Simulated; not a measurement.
Point defect: Zn on a Ga site in GaAs

All numbers below come from DFT LDA, scalar-relativistic, plane waves, PAW. Settings: 420 eV cutoff, 3×3×3 k-mesh, Gaussian smearing of 0.02 eV, collinear spin in charge 0 alone.

Host crystal, relaxed:

```cif
data_structure
_symmetry_space_group_name_H-M 'P 1'
_symmetry_Int_Tables_number 1
_cell_length_a 3.9622
_cell_length_b 3.9622
_cell_length_c 3.9622
_cell_angle_alpha 60.000
_cell_angle_beta 60.000
_cell_angle_gamma 60.000
_cell_volume 43.98
loop_
_atom_site_label
_atom_site_type_symbol
_atom_site_fract_x
_atom_site_fract_y
_atom_site_fract_z
_atom_site_occupancy
Ga1 Ga 0.00000 0.00000 0.00000 1
As1 As 0.75000 0.75000 0.75000 1
```

Supercell of 32 atoms, rows in host cell vectors: 1 -3 1; -3 1 1; 1 1 -3. Atoms relax at the host's cell from a start displaced at random by 0.06 Å near the defect, so other minima may exist. The cell is small, so energies carry finite-size errors of tenths of an eV. The host's Kohn–Sham gap is 0.49 eV. Charged cells are corrected for image charges with the computed static dielectric tensor (mean 15.8) and aligned with the host's potential at far atoms (alignment terms reach 0.05 eV; the program doubts the alignment in some charges, where it is up to 0.05 eV). No band-filling term is added, and the Fermi level counts from the host's valence band top.

Starting moments were lost in some runs.

Defect: Zn on a Ga site set at (0.000, 0.000, 0.000) of the host cell. Before relaxation its nearest neighbours are 4 As at 2.43 Å.

| charge | over the neutral state (eV) | moment (μB) | largest move (Å) | atoms near the site |
| --- | --- | --- | --- | --- |
| 0 | 0.00 | 0.00 | 0.03 | 4 As at 2.40 Å |
| -1 | 0.14 | 0.00 | 0.03 | 4 As at 2.40 Å |

Among the charges computed the stable one is 0 at the valence band top, changing to -1 at 0.14 eV. In charge 0 the cell has partly filled bands: a level of the defect may be part filled, the carrier may sit in the host's bands, or levels may cross between the k points, so transitions that involve it are doubtful.

Cost: 3 runs of about 99 core-minutes in all, on Intel Xeon Processor @ 2.70GHz (shared hosts).